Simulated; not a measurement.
C at 7 GPa (stress–strain coefficients): relaxed-ion elastic tensor

Theory: DFT PBE+D3(BJ), scalar-relativistic, plane waves, PAW. Plane waves to 420 eV; Γ-centred k mesh 16×16×12; Gaussian smearing of 0.01 eV. No spin polarisation.

The cell, relaxed at 7 GPa:
```
CELL_PARAMETERS angstrom
2.12423 -1.22653 -0.01414
2.12423 1.22653 -0.01414
-1.40173 0.00000 3.03146
ATOMIC_POSITIONS crystal
C 0.83355 0.83355 0.00065
C 0.16645 0.16645 0.99935
```

The bands were filled as in an insulator; under compression the gap may have closed between mesh points.

Question: Give the relaxed-ion elastic constants (GPa, Voigt order xx yy zz yz xz xy, on the axes of the cell above).

Answer:
C11 = 1199.1, C12 = 220.1, C13 = -2.8, C15 = -12.2, C22 = 1200.0, C23 = -3.7, C25 = 2.1, C33 = 100.7, C35 = 1.4, C44 = 11.7, C46 = 1.8, C55 = 11.9, C66 = 475.1 GPa; the others vanish.

Question: Is the crystal stable against homogeneous strain?

Answer: Yes: the least eigenvalue of the tensor is 11.7 GPa.

Question: And the moduli of a polycrystal (Hill averages)?

Answer: B = 206 GPa, G = 139 GPa, E = 341 GPa, ν = 0.22.